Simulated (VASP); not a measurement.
Crystal: LaTe.

```
CELL_PARAMETERS angstrom
0.00000 3.21800 3.21800
3.21800 0.00000 3.21800
3.21800 3.21800 0.00000
ATOMIC_POSITIONS crystal
La 0.00000 0.00000 0.00000
Te 0.50000 0.50000 0.50000
```

| Item | Value |
| --- | --- |
| Program | VASP 6.6.1 |
| Task | relaxation of cell and atoms |
| Functional | optB88-vdW |
| Potentials or basis | VASP PAW PBE potentials, release 64 (La, Te) |
| Cutoff | 600 eV |
| k mesh | 7 × 7 × 7 |
| Occupations | fermi-dirac, width 0.05 eV |
| Spin | no spin polarisation |

At the start: pressure 1.3 GPa; volume 33.32 Å³/atom.

Problem. How do energy, volume and symmetry change on relaxing?

Solution. Over 3 steps the energy falls by 3.1 meV/atom and the volume is 34.08 Å³/atom (+2.3 %); space group Fm-3m (No. 225, to 0.05 Å).

The path:
```
step  energy change (eV)  largest force (eV/Å)  pressure (GPa)  volume (Å³)
   1              0.0000                0.0000            1.33        66.65
   2             -0.0025                0.0000           -0.97        69.36
   3             -0.0061                0.0000            0.00        68.16
```

Final structure:
```xyz
2
Lattice="0.0000 3.2421 3.2421 3.2421 0.0000 3.2421 3.2421 3.2421 0.0000" Properties=species:S:1:pos:R:3 pbc="T T T"
La    0.0000    0.0000    0.0000
Te    3.2421    3.2421    3.2421
```

Caveat: the PAW data sets were made with another functional, which shifts forces and pressure a little.

Run time: the optB88-vdW cell relaxation behind this (2 atoms in its input) took 7.9 min of wall time on one MPI rank of Intel Xeon Platinum 8259CL (Skylake/Cascade Lake). Launch command: `mpirun -np 1 vasp_std > vasp.out`. The host was shared with other jobs.
